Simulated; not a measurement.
The system is CrAgS2.

```
Ag Cr S
1.0
     1.74870    1.00961    6.82700
    -1.74870    1.00961    6.82700
     0.00000   -2.01922    6.82700
Ag Cr S
1 1 2
Direct
  0.84400 0.84400 0.84400
  0.00000 0.00000 0.00000
  0.26590 0.26590 0.26590
  0.72870 0.72870 0.72870
```

| Quantity | Value |
| --- | --- |
| Program | unnamed code |
| Task | relaxation of cell and atoms |
| Functional | PBEsol |
| Dispersion | D4 |
| Potentials or basis | built-in PAW |
| Cutoff | 420 eV (not typed: the program's choice for these potentials) |
| k mesh | 9 × 9 × 9 |
| Occupations | fermi-dirac, width 0.05 eV |
| Spin | collinear spin, ferromagnetic start |
| Starting moments | [0.0, 3.0, 0.0, 0.0] μB |

At the start: volume 18.08 Å³/atom.

Problem. How do energy, volume and symmetry change on relaxing?

Solution. It ends after 5 steps and the volume is 16.99 Å³/atom (-6.0 %); space group R3m (No. 160, to 0.05 Å); moment 3.00 μB per cell.

The path:
| step | energy change (eV) | largest force (eV/Å) | volume (Å³) |
| --- | --- | --- | --- |
| 1 | 0.0000 | 0.5724 | 72.32 |
| 2 | -0.1017 | 0.2000 | 68.36 |
| 3 | -0.1041 | 0.0165 | 68.00 |
| 4 | -0.1042 | 0.0033 | 67.97 |
| 5 | -0.1033 | 0.0031 | 67.97 |

Final structure:
```
CELL_PARAMETERS angstrom
1.71846 0.99215 6.64401
-1.71846 0.99215 6.64401
0.00000 -1.98431 6.64401
ATOMIC_POSITIONS crystal
Ag 0.84629 0.84629 0.84629
Cr 0.99906 0.99906 0.99906
S 0.26558 0.26558 0.26558
S 0.72767 0.72767 0.72767
```

Caveat: the plane-wave basis is chosen anew once the cell has moved, so the energies of steps on either side of that aren't comparable; a cell with one magnetic atom can't hold antiferromagnetic order, which such compounds often take; the PAW data sets come from PBE, with cores solved anew for the run's functional, which leaves a small shift of forces and pressure.

Time and hardware: the PBEsol+D4 cell relaxation behind this (4 atoms in its input) took 42 s of wall time on 2 threads of Intel Xeon Platinum 8488C (Sapphire Rapids), with a peak memory of 0.62 GiB. The command was `dft run input.yaml --threads 2 --pin off --max-ram 5632MiB --backend cpu --events-out ev --progress --plain --runs-dir out`. The host was shared with other jobs. The program was a development build.
